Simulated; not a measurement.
**TiRh: course of a relaxation**

The calculation used DFT PBE, scalar-relativistic, plane waves, PAW. Settings: 420 eV cutoff, 14×14×12 k-mesh, Gaussian smearing of 0.10 eV, no spin polarisation.

What was changed: relaxed at 30 GPa.

Other phases may be more stable at this pressure.

Input:

```yaml
crystal:
  lattice:
    - [2.8450396602, 0.0, 0.0]
    - [0.0, 2.8450396602, 0.0]
    - [0.0, 0.0, 3.2709185804]
  atoms:
    - { symbol: Ti, position: [0.5, 0.5, 0.5] }
    - { symbol: Rh, position: [0.0, 0.0, 0.0] }
basis:
  ecutwfc: 420
kpoints:
  mp_grid: { grid: [14, 14, 12] }
hamiltonian:
  xc: pbe
scf:
  occupations: { method: gaussian, width: 0.1 }
output:
  forces: true
  stress: true
  eigenvalues: true
relax:
  adjacent_minimum: "off"
  f_tol: 0.008
  max_steps: 50
  cell: { stress_tol: 0.08, p_target: 30.0 }
```

F is the free energy. Steps run on the plane waves of an earlier cell, but the last one, and at times one on the way, on a freshly chosen basis, so a repeated geometry can differ a little in energy. The relaxation lowers the enthalpy F + PV at the target pressure, so F itself can rise.

Steps:

```tsv
step	F − F(1) (eV)	largest force component (eV/Å)	V (Å³/atom)	P (GPa)
1	0.0000	0.000	13.238	30.86
2	-0.0242	0.000	13.303	29.34
3	-0.0138	0.000	13.274	30.00
4	-0.0138	0.000	13.274	30.00
```

Relaxed structure:

```cif
data_structure
_symmetry_space_group_name_H-M 'P 1'
_symmetry_Int_Tables_number 1
_cell_length_a 2.8477
_cell_length_b 2.8477
_cell_length_c 3.2737
_cell_angle_alpha 90.000
_cell_angle_beta 90.000
_cell_angle_gamma 90.000
_cell_volume 26.55
loop_
_atom_site_label
_atom_site_type_symbol
_atom_site_fract_x
_atom_site_fract_y
_atom_site_fract_z
_atom_site_occupancy
Ti1 Ti 0.50000 0.50000 0.50000 1
Rh1 Rh 0.00000 0.00000 0.00000 1
```

Symmetry: P4/mmm, No. 123, tetragonal system. The conventional cell has a = 2.848 Å, b = 2.848 Å, c = 3.274 Å, α = 90.00°, β = 90.00°, γ = 90.00°. Ti (site symmetry 4/mmm) is surrounded by 8 Rh at 2.60 Å and 4 Ti at 2.85 Å. Rh (site symmetry 4/mmm) has 8 Ti at 2.60 Å and 4 Rh at 2.85 Å as nearest neighbours.

The run converged. The run took roughly 30 core-seconds.